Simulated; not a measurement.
# VRu: strain energy, fitted

VRu, Pm-3m, a = 3.005 Å. The structure is a COD entry; whether it is the stable form wasn't checked. The program: PBE, PAW, 420 eV, Γ-centred 14×14×14 mesh on 2 atoms, Gaussian smearing 0.10 eV; no spin polarisation. Series: strain along c alone, the other axes held, atoms fixed by symmetry; x is the strain in per cent. y is the free energy over the unstrained cell, V0 = 13.564 Å³/atom.

```tsv
x (%)	y (meV/atom)
-3.0	?
-2.0	5.74
-1.0	1.39
0.0	0.00
1.0	1.36
2.0	5.19
3.0	11.17
```

Fit y = c2 x² + c3 x³ to the other rows, turn c2 into a modulus, and predict the missing energy.

Least squares on the rows shown. y = 1.361 x² − 0.03895 x³. In eV per unit strain² c2 is 13.61; this is C33 with relaxed ions (E = ½ C33 V0 ε²): 2 × 13.61 × 160.2 / (13.564) = 321 GPa. At x = -3.0 the fit asked for gives 13.30 meV/atom. The run gave 13.28 meV/atom, so the fit is 0.02 meV/atom too high, within the rms miss on the fitted rows (0.03 meV/atom).

Cost: 7 of the runs behind this (PBE single point; inputs of 2 atoms) needed 3.2 to 9.9 s of wall time each (median 7.4 s), on one thread (processor not recorded). The program was a development build.
